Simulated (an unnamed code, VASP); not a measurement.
# Two plane-wave programs on NaHF2

INCAR

```
PREC = Accurate
ENCUT = 600
EDIFF = 1E-6
ISMEAR = 0
SIGMA = 0.1
LREAL = F
LASPH = T
NELM = 100
ALGO = Normal
ISIF = 3
LWAVE = F
LCHARG = F
GGA = PE
IBRION = 2
NSW = 60
EDIFFG = -0.04
```

The input KPOINTS:

```
Automatic mesh
0
Gamma
  6 6 6
```

POSCAR

```
NaHF2
1.0
    1.6972920000      0.9799320000      4.5708320000
   -1.6972920000      0.9799320000      4.5708320000
    0.0000000000     -1.9598640000      4.5708320000
Na H F
1 1 2
Direct
    0.0000000000      0.0000000000      0.0000000000
    0.5000000000      0.5000000000      0.5000000000
    0.5829190000      0.5829190000      0.5829190000
    0.4170810000      0.4170810000      0.4170810000
```

Input for the unnamed code:

```yaml
crystal:
  lattice:
    - [1.697292, 0.979932, 4.570832]
    - [-1.697292, 0.979932, 4.570832]
    - [0.0, -1.959864, 4.570832]
  atoms:
    - { symbol: Na, position: [0.0, 0.0, 0.0] }
    - { symbol: H, position: [0.5, 0.5, 0.5] }
    - { symbol: F, position: [0.582919, 0.582919, 0.582919] }
    - { symbol: F, position: [0.417081, 0.417081, 0.417081] }
basis:
  ecutwfc: 420
kpoints:
  mp_grid: { grid: [6, 6, 6] }
hamiltonian:
  xc: pbe
scf:
  occupations: { method: gaussian, width: 0.1 }
output:
  forces: true
  stress: true
  eigenvalues: true
relax:
  adjacent_minimum: "off"
  f_tol: 0.04
  max_steps: 40
  cell: { stress_tol: 0.4 }
```

The cell comes from a database or a generator and needn't be the stable form of this composition.

Alike in both runs: task relaxation of cell and atoms; functional PBE; k mesh 6 × 6 × 6; occupations gaussian, width 0.1 eV; no spin polarisation.

|  | VASP | unnamed code |
| --- | --- | --- |
| version | VASP 6.6.1 | unnamed code |
| potentials or method | VASP PAW PBE potentials, release 64 (Na_pv, H, F) | scalar-relativistic, plane waves, PAW |
| plane-wave cutoff (eV) | 600 | 420 |
| valence electrons in the cell | 22 | 24 |

The unnamed code gave:

| Quantity | Value |
| --- | --- |
| gap on the k mesh at the Fermi level, each at its own relaxed structure (eV) | 6.84 |
| relaxed volume (Å³/atom) | 12.39 |
| relaxed cell length with the largest relative difference (Å) | 5.057 |
| energy change over the relaxation (meV/atom) | -10 |

Q: What did VASP give for the same quantities?

A: gap on the k mesh at the Fermi level, each at its own relaxed structure (eV): 6.84; relaxed volume (Å³/atom): 12.30; relaxed cell length with the largest relative difference (Å): 5.089; energy change over the relaxation (meV/atom): -8.

The two sets of potentials don't hold the same shells in valence.

A k mesh can miss the band edges. PBE gaps usually lie below the measured ones, often by a third to a half.
